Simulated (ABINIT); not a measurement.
The system is BaO2.

```
Ba O
1.0
    -1.90080    1.90080    3.38930
     1.90080   -1.90080    3.38930
     1.90080    1.90080   -3.38930
Ba O
1 2
Direct
  0.00000 0.00000 0.00000
  0.60930 0.60930 0.00000
  0.39070 0.39070 0.00000
```

Base run:

| Quantity | Value |
| --- | --- |
| Program | ABINIT 10.8.3 (patched build) |
| Functional | PBE |
| Potentials or basis | JTH PAW PBE v2.0 |
| Cutoff | 626 eV |
| k mesh | 10 × 10 × 10 |
| Occupations | fermi-dirac, width 0.05 eV |
| Spin | no spin polarisation |

Its results: band gap on the k mesh 2.17 eV, direct; pressure 4.3 GPa; largest force 0.065 eV/Å.

Problem. After a change of settings the same cell gave: band gap on the k mesh 2.01 eV, direct; pressure -0.3 GPa; largest force 0.245 eV/Å. Which change was it?
A. functional from PBE to r2SCAN; cutoff from 626 eV to 762 eV; fine-grid cutoff from 1224.51 eV to 1360.57 eV
B. functional from PBE to LDA; potentials or basis from JTH PAW PBE v2.0 to JTH PAW LDA v2.0
C. functional from PBE to PBEsol

Solution. C.

PBEsol binds more tightly than PBE, so the same cell stands under less pressure.

Caveats: this set's barium file shifts pressures by 1.5 GPa and gaps by 0.1 eV against other sets; spin-orbit coupling is left out, which moves the levels of the heavy elements; the atomic spheres overlap; the PAW data sets were made with another functional, which shifts forces and pressure a little (some runs).

Wall time of the runs with 3 atoms in the input: PBE single point, 91 s; LDA band structure, 2.5 min; PBEsol band structure, 2.7 min; r2SCAN band structure, 8.1 min. They ran on one thread of Arm Neoverse V2 or Intel Xeon 6975P-C (Granite Rapids). Launch command: `abinit run.abi > log 2>&1`. This isn't a like-for-like benchmark. The hosts were shared with other jobs, which can slow a run.
